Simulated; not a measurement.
## ZrS$_{3}$: iterations to self-consistency

The calculation used an electronic-structure code, DFT PBE, scalar-relativistic, plane waves, PAW.

```
Zr S
1.0
     5.17848    0.00000    0.00000
     0.00000    3.65162    0.00000
    -1.18822    0.00000    9.12082
Zr S
2 6
Cartesian
  0.7002 2.7387 5.9448
  3.2901 0.9129 3.1760
  4.3184 2.7387 1.6044
  -0.3281 0.9129 7.5164
  0.7004 0.9129 4.0789
  3.2899 2.7387 5.0419
  1.7315 0.9129 7.5138
  2.2588 2.7387 1.6070
```

| Property | Result |
| --- | --- |
| plane-wave cutoff | 420 eV |
| Γ-centred k-mesh | 6×8×4 |
| occupation rule | Gaussian smearing, 0.02 eV |
| spin treatment | unpolarised |

Each run starts from superposed atomic densities and uses Broyden mixing with its automatic preconditioner, at most 120 iterations and the default threshold on the density residual; only the length of the Broyden history differs.

Order these values of the length of the Broyden history from fewest iterations to most.
A. 1
B. 2
C. 16
D. 3

C (10 iterations), D (11 iterations), B (12 iterations), A (13 iterations).

| length of the Broyden history | iterations | converged | density residual (eV) at iterations 1, 3, 5 |
| --- | --- | --- | --- |
| 1 | 13 | yes | 5 0.12 0.0024 |
| 2 | 12 | yes | 5 0.12 0.0018 |
| 3 | 11 | yes | 5 0.12 0.0017 |
| 16 | 10 | yes | 5 0.12 0.0017 |

Cost: 4 runs of about 3.6 core-minutes in all, on AMD EPYC (Zen 3) (shared hosts).